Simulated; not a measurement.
**LaP, one cell by several methods**

```yaml
crystal:
  lattice:
    - [0.00000, 3.03325, 3.03325]
    - [3.03325, 0.00000, 3.03325]
    - [3.03325, 3.03325, 0.00000]
  atoms:
    - { symbol: La, position: [0.00000, 0.00000, 0.00000] }
    - { symbol: P, position: [0.50000, 0.50000, 0.50000] }
```

Atom numbers follow the list: La1, P2.

The cell is the one relaxed in the Materials Project (mp-2384), not relaxed further here; entries there can be hypothetical.

No spin–orbit coupling, which matters for the heavy atoms here.

Levels of theory: DFT, r2SCAN, PAW with the program's default frozen-core files, scalar-relativistic; DFT, r2SCAN, all-electron PAW with datasets made for the crystal, scalar-relativistic; DFT, r2SCAN, all-electron LAPW, scalar-relativistic.

For PAW: a Γ-centred 12×12×12 k mesh, Fermi–Dirac smearing of 0.05 eV, cutoff 500 eV, no spin polarisation; the PAW files were made with PBE, and the program remakes their frozen cores for this functional. The crystal-made all-electron datasets (AE datasets) take a cutoff of 240 eV at this cell. LAPW targets a basis error of 1 meV/atom. The runs share mesh, smearing and spin set-up. Plane-wave (PAW) pressures include the program's estimate of the Pulay term.

Stress and pressure are positive in compression.

Levels count from the top of the valence band.

```csv
quantity,PAW,AE datasets,LAPW
pressure (GPa),0.18,0.19,0.19
band gap (eV),0.102,0.099,0.099
highest filled level at K (eV),-1.057,-1.059,-1.059
lowest empty level at K (eV),1.572,1.574,1.573
highest filled level at U (eV),-1.057,-1.059,-1.059
lowest empty level at U (eV),1.572,1.574,1.573
highest filled level at Γ (eV),0.000,0.000,0.000
lowest empty level at Γ (eV),1.974,1.971,1.971
```

Time and hardware: 3 timed runs behind this (inputs of 2 atoms) took 14 to 22 s of wall time each, on one thread (processor not recorded). The program was a development build.
